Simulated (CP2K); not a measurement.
TiRh:

```
Rh Ti
1.0
     2.98800    0.00000    0.00000
     0.00000    2.98800    0.00000
     0.00000    0.00000    3.35000
Rh Ti
1 1
Direct
  0.00000 0.00000 0.00000
  0.50000 0.50000 0.50000
```

Program: CP2K 2026.2. Alike in all runs: potentials or basis POTENTIAL_UZH Rh GTH-PBE-q17, Ti GTH-PBE-q12; TZVP-MOLOPT-PBE-GTH basis; no spin polarisation; cell as given; k mesh 9 × 9 × 8; smearing fermi-dirac 0.05 eV.

Problem. Order these runs on this cell by their pressure, lowest first.
A. level r2SCAN; points a segment of the path (NPOINTS) 8; bands added on the path 4
B. level vdW-DF2; cutoff of the non-local correlation (Ry) 300
C. level revPBE
D. level LDA; points a segment of the path (NPOINTS) 8; bands added on the path 4
E. level OLYP

Solution. D (-10.6 GPa), A (-2.6 GPa), E (-0.4 GPa), C (4.0 GPa), B (13.2 GPa).

Caveats: the potentials were made for another functional, which shifts forces and pressure; the basis of atomic orbitals isn't converged, which shifts pressures, moduli and gaps.

Runs at the PBE level aren't shown here.

Wall times with 2 atoms in the input: OLYP single point, 1.7 min; vdW-DF2 single point, 1.7 min; LDA band structure, 1.7 min; revPBE single point, 1.8 min; r2SCAN band structure, 3.7 min. They ran on one thread of Arm Neoverse V2. Each time covers all that its run computed. The hosts were shared, so the times are rough.
